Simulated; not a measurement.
Set up this calculation, as the native input.

```
Task                : single point
Functional          : PBE
Potentials or basis : built-in PAW
Cutoff              : 420 eV (not typed: the program's choice for these potentials)
k mesh              : 9 × 9 × 9
Occupations         : fermi-dirac, width 0.05 eV
Spin                : collinear spin, ferromagnetic start
Starting moments    : [1.0, 0.0, 0.0, 0.0] μB
```

Crystal: RbYbO2.

```xyz
4
Lattice="1.7050 0.9844 6.4133 -1.7050 0.9844 6.4133 0.0000 -1.9688 6.4133" Properties=species:S:1:pos:R:3 pbc="T T T"
Yb    0.0382    0.0372    9.6165
Rb    0.0070    0.0004    0.0198
O    -0.0658    0.0249   14.9098
O    -0.0032    0.0111    4.2352
```

The cell isn't the ideal one: atoms moved at random, drawn with an rms of 0.05 Å.

One way to write it, as run:

input.yaml

```yaml
crystal:
  lattice:
    - [1.705, 0.984382209, 6.4133333333]
    - [-1.705, 0.984382209, 6.4133333333]
    - [0.0, -1.9687644179, 6.4133333333]
  atoms:
    - { symbol: Yb, position: [0.517326, 0.494908, 0.487225], spin: 1.0 }
    - { symbol: Rb, position: [0.003143, -0.000948, 0.000885] }
    - { symbol: O, position: [0.759845, 0.798452, 0.766522] }
    - { symbol: O, position: [0.221067, 0.222946, 0.216367] }
hamiltonian:
  xc: pbe
  pseudopotentials: { kind: paw }
magnetization:
  spin_polarized: true
kpoints:
  mp_grid: { grid: [9, 9, 9] }
scf:
  occupations: { method: fermi_dirac, width: 0.05 }
output:
  forces: true
  stress: true
  eigenvalues: true
  write_density: true
  write_potential: true
  elf: true
  volumetric_format: npy
```

Potentials or basis: built-in PAW.

Command:

```console
$ dft run input.yaml --threads 2 --pin off --max-ram 5120MiB --backend cpu --events-out ev --progress --plain --runs-dir out
```

Results of the run:

* Pressure: 6.6 GPa
* Largest force: 1.078 eV/Å
* Band gap on the k mesh: none (metal or under the smearing width)
* Net moment: 1.00 μB per cell
* Absolute moment: 1.03 μB per cell
* Site moments: Yb +0.80; Rb +0.00; O +0.10, +0.09 μB

Caveat: the pressure holds a Pulay correction of +0.4 GPa for the finite cutoff; spin-orbit coupling is left out, which moves the levels of the heavy elements; without U or exact exchange the f levels are misplaced, which can close gaps and shift moments and volumes.

Run time: 3.3 min on 2 threads of Arm Neoverse V1 (shared host), peak memory 1.2 GiB.
